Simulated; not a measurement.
**TaRu: enthalpy against pressure**

TaRu, Pm-3m, a = 3.140 Å. The structure is a COD entry; whether it is the stable form wasn't checked. The program: PBEsol, PAW, 420 eV, Γ-centred 14×14×14 mesh on 2 atoms, Gaussian smearing 0.10 eV; no spin polarisation. Cell and atoms are relaxed at each pressure, and no other structure is tried, so the rows at high pressure may lie past a change of phase. y is the enthalpy over the state at zero pressure; there V0 = 15.477 Å³/atom. The pressures are the targets, met within 0.02 GPa.

| P (GPa) | y (eV/atom) |
| --- | --- |
| -3.0 | -0.2914 |
| 0.0 | 0.0000 |
| 3.0 | 0.2882 |
| 8.0 | ? |
| 15.0 | 1.4121 |
| 30.0 | 2.7612 |
| 60.0 | 5.3152 |

Q: Fit y = c1 P + c2 P² + c3 P³ to the other rows, say what c1 and c2 mean, and predict the missing value.

A: Least squares on the rows shown. y = 0.096533 P − 0.00016727 P² + 5.8065×10⁻⁷ P³. Since dH/dP = V, c1 is V0: 0.096533 eV/GPa × 160.2 = 15.465 Å³ against 15.477; c2 = −V0/(2B0) gives B0 = 289 GPa, where a Birch–Murnaghan fit to the volumes of the same runs (not shown) gives 270 GPa: a cubic over this range folds the higher terms into c2. At P = 8.0 the fit asked for gives 0.7619 eV/atom. The run gave 0.7619 eV/atom, the same to the digits shown.

Spin–orbit coupling is left out, which can shift energies with elements as heavy as these.

Time and hardware: 7 of the runs behind this (inputs of 2 atoms) took 7.7 to 14 s of wall time each (median 12 s), on one thread of Intel Xeon 6975P-C (Granite Rapids), where recorded. Of these: PBEsol cell relaxation, 7.7 s. Some hosts were shared, so the times are rough. The program was a development build.
